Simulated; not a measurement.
# TiRu (Pm-3m): a series of runs, part 2 of 2

## (3) Elastic constants, revPBE+D3(BJ)

Contents of input.yaml:

```yaml
crystal:
  lattice:
    - [3.067, 0.0, 0.0]
    - [0.0, 3.067, 0.0]
    - [0.0, 0.0, 3.067]
  atoms:
    - { symbol: Ru, position: [0.0, 0.0, 0.0] }
    - { symbol: Ti, position: [0.5, 0.5, 0.5] }
kpoints:
  mp_grid: { grid: [7, 7, 7] }
scf:
  occupations: { method: methfessel_paxton, width: 0.1 }
hamiltonian:
  xc: revpbe
  dispersion: d3bj
  pseudopotentials: { kind: all_electron, lapw: { basis_error: 0.001 } }
output:
  forces: true
  stress: true
elastic:
  mode: relaxed_ion
  stencil: two_point
```

Potentials or basis: all-electron LAPW, scalar-relativistic.

Command:

```sh
$ dft run input.yaml --threads 1 --pin off --max-ram 3072MiB --backend cpu --events-out ev --progress --plain --runs-dir out
```

What it wrote:

```text
Warning: RAYON_NUM_THREADS=1 ignored (pool sized by the plan → 1); use --threads N
LAPW: plane waves up to 8.689 Å⁻¹, error target 1.0e-3 eV per atom; small_component_spin mean_spin; Ti in spheres of 1.265 Å, 12 of its electrons in bands, Dirac shells []; Ru in spheres of 1.311 Å, 32 of its electrons in bands, Dirac shells [] (how accurate: hamiltonian.pseudopotentials.lapw.basis_error, Limitations)
Engine: dft, x86_64-unknown-linux-gnu
Pseudopotentials: kind: all_electron
Pseudopotential: Ru, LAPW, valence charge 32, lapw/all_electron/scalar/gaussian/Ru, Koelling and Harmon's equation, gaussian nucleus
Pseudopotential: Ti, LAPW, valence charge 12, lapw/all_electron/scalar/gaussian/Ti, Koelling and Harmon's equation, gaussian nucleus
Functional definition: revPBE
  parameter kappa = 1.245
  parameter beta = 0.06672455060314922
  exchange = pbe_x(kappa = kappa, mu = beta*pi^2/3)
  correlation = pbe_c(beta = beta)
Crystal: 2 atoms, lattice volume = 28.850 Å³
Basis set: ecut = 287.62570353099875 eV, 305 PW (Γ), exchange–correlation at level 2
Bands: 27, of which v1, the nominal top of the filled ones, is band 22 counted from 1 (21 counted from 0)
Symmetry: 48 space group operations
Space group: Pm-3m (ITA 221), of the structure as read, at distance tolerance 3.1e-5 Å
k-points: 20 of 343
Non-local potential: Ru, projectors of the file, none
Non-local potential: Ti, projectors of the file, none
Initial density: superposition of atomic densities (chi_scale 0.1, normalization cell, long waves kept (reshape's long-wave potential 0.00 eV rms))
Initial wavefunctions: plane waves of lowest kinetic energy (no species holds an atomic orbital)
Functional: x = revpbe(κ = 1.245, μ = 0.2195149727645171), c = pbe(β = 0.06672455060314922)
iter 1 solved again at ethr=3.82e-3 eV; its pass at ethr=1.00e-1 eV (dr2=1.68e0 eV) is discarded
SCF iter   1: F=—  HF=-146541.899681 eV  |F-HF|=—  |Δ(HF+E_count)|=         —  Δρ=7.09e-2  dr2=1.68e0  ethr=3.82e-3  ⟨swp⟩=2.0  Hψ=3404  notcnv=0
preconditioner: auto → Kerker (q_TF=auto, 2.927 Å⁻¹)  [metal: Δε(μ)=0.041 eV  Ē_g=5.054 eV  σ=0.100 eV  W_gap=0.33  n_scr=18 (ndim 8)  ℏωp=23.9 eV  f_vac=0.000  D(μ)=1.73/eV (n_scr^D=18)]
SCF iter   2: F=—  HF=-146542.469754 eV  |F-HF|=—  |Δ(HF+E_count)|=   5.70e-1  S|Δr|=    0.00e0  Δρ=9.87e-2  dr2=5.05e0  ethr=3.82e-3  ⟨swp⟩=2.1  Hψ=1588  notcnv=0  recentre
SCF iter   3: F=—  HF=-146540.877865 eV  |F-HF|=—  |Δ(HF+E_count)|=    1.59e0  S|Δr|=    0.00e0  Δρ=3.14e-2  dr2=2.71e-1  ethr=3.82e-3  ⟨swp⟩=2.0  Hψ=1561  notcnv=0
iter 4 solved again at ethr=5.72e-5 eV; its pass at ethr=6.16e-4 eV (dr2=2.52e-2 eV) is discarded
SCF iter   4: F=—  HF=-146540.728312 eV  |F-HF|=—  |Δ(HF+E_count)|=   1.50e-1  S|Δr|=    0.00e0  Δρ=9.83e-3  dr2=2.52e-2  ethr=5.72e-5  ⟨swp⟩=2.0  Hψ=2767  notcnv=0
SCF iter   5: F=—  HF=-146540.729784 eV  |F-HF|=—  |Δ(HF+E_count)|=         —  Δρ=4.80e-3  dr2=8.38e-3  ethr=5.72e-5  ⟨swp⟩=2.0  Hψ=1622  notcnv=0
the basis was enlarged: its passes take 334.9 KiB over the memory plan, 1 of 1 planned eigensolver slots
SCF iter   6: F=—  HF=-146540.729321 eV  |F-HF|=—  |Δ(HF+E_count)|=   4.63e-4  S|Δr|=    0.00e0  Δρ=1.75e-3  dr2=1.29e-3  ethr=1.90e-5  ⟨swp⟩=2.0  Hψ=1607  notcnv=0
SCF iter   7: F=—  HF=-146540.729202 eV  |F-HF|=—  |Δ(HF+E_count)|=   1.19e-4  S|Δr|=    0.00e0  Δρ=6.60e-4  dr2=2.01e-4  ethr=2.94e-6  ⟨swp⟩=2.0  Hψ=1622  notcnv=0
SCF iter   8: F=—  HF=-146540.729157 eV  |F-HF|=—  |Δ(HF+E_count)|=   4.46e-5  S|Δr|=    0.00e0  Δρ=4.12e-4  dr2=8.43e-5  ethr=4.58e-7  ⟨swp⟩=2.0  Hψ=1622  notcnv=0
SCF iter   9: F=—  HF=-146540.729138 eV  |F-HF|=—  |Δ(HF+E_count)|=   1.96e-5  S|Δr|=    0.00e0  Δρ=1.30e-4  dr2=8.14e-6  ethr=1.92e-7  ⟨swp⟩=2.0  Hψ=1622  notcnv=0
[... 78 lines left out ...]
Free energy (F): -146540.729136 eV
Harris-Foulkes:  -146540.729136 eV  (|F-HF|=1.16e-10)
Internal energy: -146540.728413 eV  (E = F + TS)
E sigma→0 (E₀):  -146540.728956 eV
Entropy (-TS):   -0.000723 eV (-0.361 meV/atom)
Fermi energy:    20.653003 eV
--- Per-component energies (eV) ---
  E_band       = -5196.145458
  E_kinetic    = 151683.406646
  E_xc         = -4799.203412
  E_electrostatic = -293422.497402  (all electrons and nuclei)
  E_disp       = -2.434245  (pairwise vdW)
  E_smearing   = -0.000723  (= −TS)
  E_closure    = 0.000000  (closes the sum)
  E_atoms      = -146521.708732  (free atoms, spherical and without spin; not in F)
  Σ components = -146540.729136   (vs F -146540.729136, Δ=0.00e0)
  Basis errors (estimates in eV, not in F): energy 2.2e-4 per atom: plane waves 1.8e-4 (9.7e-5 summed), levels above the bands 0.0e0, relativity 2.9e-8, radial functions 4.3e-5, core shells 1.2e-6; eigenvalues (radial functions only) 1.0e-6; not estimated: angular momenta, meshes, grids; target (lapw.basis_error) 1.0e-3; muffin-tin radii Ti 1.265 Å, Ru 1.311 Å
--- Forces (eV/Å), atoms counted from 1 ---
  atom   1  Ru    -0.00000000    -0.00000000    -0.00000000
  atom   2  Ti    -0.00000000     0.00000000    -0.00000000
  max |Σ_I F_I| component: 1.31e-29 eV/Å
--- Stress (GPa, compression-positive) ---
       -7.695954       0.000000       0.000000
        0.000000      -7.695954       0.000000
        0.000000       0.000000      -7.695954
  P = ⅓ Tr σ = -7.6960 GPa (-76.960 kbar)
--- Band table (eV; the first three rows and the last of 20) ---
  k-point 0: bands = ["-422.7423", "-422.7423", "-422.7423", "-248.7900", "-248.7900", "-248.7438", "-248.7438", "-248.7438", "-51.9923", "-36.5999", "-21.9438", "-21.9438", "-21.9438", "-12.6820", "-12.6820", "-12.6820", "13.4771", "15.7450", "15.7450", "19.1822", "19.1822", "19.1822", "22.1910", "22.1910", "23.8792", "23.8792", "23.8792"]
  k-point 1: bands = ["-422.7423", "-422.7423", "-422.7423", "-248.7900", "-248.7900", "-248.7438", "-248.7438", "-248.7438", "-51.9901", "-36.5968", "-21.9694", "-21.9399", "-21.9399", "-12.7294", "-12.6827", "-12.6827", "13.8929", "15.9453", "16.0462", "19.1193", "19.1193", "19.3177", "21.8172", "22.3230", "23.2250", "23.2250", "23.6670"]
  k-point 2: bands = ["-422.7423", "-422.7423", "-422.7423", "-248.7900", "-248.7900", "-248.7438", "-248.7438", "-248.7438", "-51.9851", "-36.5900", "-22.0268", "-21.9312", "-21.9312", "-12.8345", "-12.6841", "-12.6841", "14.9840", "16.4994", "16.7754", "19.0031", "19.0031", "19.6768", "20.8873", "22.1222", "22.1222", "22.6005", "23.1389"]
  k-point 19: bands = ["-422.7423", "-422.7423", "-422.7423", "-248.7900", "-248.7900", "-248.7438", "-248.7438", "-248.7438", "-51.9606", "-36.5404", "-22.0557", "-22.0535", "-22.0535", "-12.8737", "-12.8737", "-12.8679", "17.0440", "17.2530", "17.2530", "19.0823", "19.0823", "19.1176", "21.4247", "21.4247", "23.4506", "23.4506", "28.5299"]
--- Elastic constants: 2 strain directions × 2 members + reference (group order 48) ---
  dense FFT box of the reference and of every strained cell: 18×18×18
  strains applied: 11, 23; error gains: componentwise 1.00 (the most a stress slope's error grows in a printed constant), spectral 1.73 (1 for all six strains in a standard setting)
  pairwise dispersion correction: d3bj (s6 = 1.0, s8 = 2.355, a1 = 0.5238, a2_bohr = 3.5016), with the weights of each atom's references fixed at the reference crystal's, and the forces and stress that the weights' published response gives there kept as a pressure on the atom's counted neighbours (hamiltonian.dispersion)
  C = ∂σ_k/∂η_j (tension-positive GPa; Voigt order 11 22 33 23 13 12):
       411.237    107.593    107.593     -0.000     -0.000     -0.000
       107.593    411.237    107.593     -0.000     -0.000     -0.000
       107.593    107.593    411.237     -0.000     -0.000     -0.000
        -0.000     -0.000      0.000     97.186     -0.000      0.000
         0.000      0.000     -0.000      0.000     97.186     -0.000
        -0.000      0.000     -0.000      0.000      0.000     97.186
  reference stress σ⁰ (GPa):      7.696      7.696      7.696      0.000      0.000     -0.000
  no Pulay correction (none for the plane-wave cutoff is built on LAPW): the batch's stresses and constants are at fixed plane waves
  C* (energy form; C + prestress term) asymmetry max|C*_kj − C*_jk| = 5.684e-14 GPa — a small one proves nothing (zero by symmetry where the batch's group is 432, −43m or m−3m); a large one is finite-difference/SCF noise where every solve meets its electron count
  moduli (Voigt/Reuss/Hill, GPa): K = 208.81/208.81/208.81   G = 119.04/113.53/116.28   E = 294.23   ν = 0.265
  mechanically stable: yes (min eigenvalue of sym C = 97.19 GPa)
  where every solve meets its electron count the energy-path curvature estimates C_jj along a normal strain and C_jj − ¼(σ⁰_aa + σ⁰_bb) along a shear (ab), closely only under elastic.basis: deformed
  strain η (Voigt 11):  stress-route row diagonal C_11 = 411.24 GPa, energy-path curvature d²(F+E_count)/dδ²/Ω₀ = 411.22 GPa
         δ    σ_11 (GPa)             F (eV)   n_scf  n_hpsi   n_pw
    -2.000e-3       6.8681     -146540.7317591      11   44251    326   relax 0 steps, max|allowed force component| 1.87e-30 eV/Å
     2.000e-3       8.5131     -146540.7262173      11   44193    326   relax 0 steps, max|allowed force component| 7.89e-31 eV/Å
  strain η (Voigt 23):  stress-route row diagonal C_44 = 97.19 GPa, energy-path curvature d²(F+E_count)/dδ²/Ω₀ = 93.36 GPa
         δ    σ_23 (GPa)             F (eV)   n_scf  n_hpsi   n_pw
    -2.000e-3      -0.1944     -146540.7291027      10   65742    326   relax 0 steps, max|allowed force component| 7.89e-31 eV/Å
     2.000e-3       0.1944     -146540.7291027      10   65860    326   relax 0 steps, max|allowed force component| 3.94e-31 eV/Å
```

elastic_members.tsv:

```text
# convention: tension-positive GPa; Voigt order 11 22 33 23 13 12; engineering shear strains; stresses and constants hold the Pulay correction, whose part of sigma0, of c and of each member's stress the lines and columns named pulay_correction_..._gpa give (of c_energy it is that of c and, on the columns of strains 1 to 3, that of sigma0; of a layer's constants it is that of c in the plane, times a tenth of its plane spacing in ang); where a line pulay_correction_withheld stands none holds it
[... 13 lines left out ...]
3	2.0000000000e-3	7.6956269211e0	7.6950941871e0	7.6950941871e0	1.9437205682e-1	1.3896667098e-15	0.0000000000e0	-1.4654072910e5	-1.4654072892e5	10	65860	326	0	3.9443045261e-31	0.0000000000e0	nan	nan	nan	nan	nan	nan	nan	0.0000000000e0
```

It took 63 s on 1 thread of Intel Xeon at 2.70GHz, shared host; peak memory 0.43 GiB.

Results:

| Quantity | Value |
| --- | --- |
| Free energy | -146540.7291 eV |
| Pressure | -7.7 GPa |
| Band gap on the k mesh | none (metal or under the smearing width) |
| Elastic constants C11, C12, C44 | 411, 108, 97 GPa |
| Voigt bulk modulus | 209 GPa |

Levels at points of the mesh, in eV from the Fermi level:
```
           k point  band 19  band 20  band 21  band 22  band 23  band 24  band 25  band 26
(0.00, 0.00, 0.00)    -4.91    -1.47    -1.47    -1.47     1.54     1.54     3.23     3.23
```

Elastic tensor in Voigt notation (GPa, in the Cartesian axes of the cell as first typed):
```
411 108 108   0   0   0
108 411 108   0   0   0
108 108 411   0   0   0
  0   0   0  97   0   0
  0   0   0   0  97   0
  0   0   0   0   0  97
```

Caveat: the k mesh is thin for a metal, which can move the energy by tens of meV per atom; a metal's response needs a denser mesh; the cell is more than 3 GPa from zero pressure, which shifts response properties; elastic constants of metals need much finer meshes, so these are rough; pairwise dispersion overbinds metals, which lowers pressure and volume.
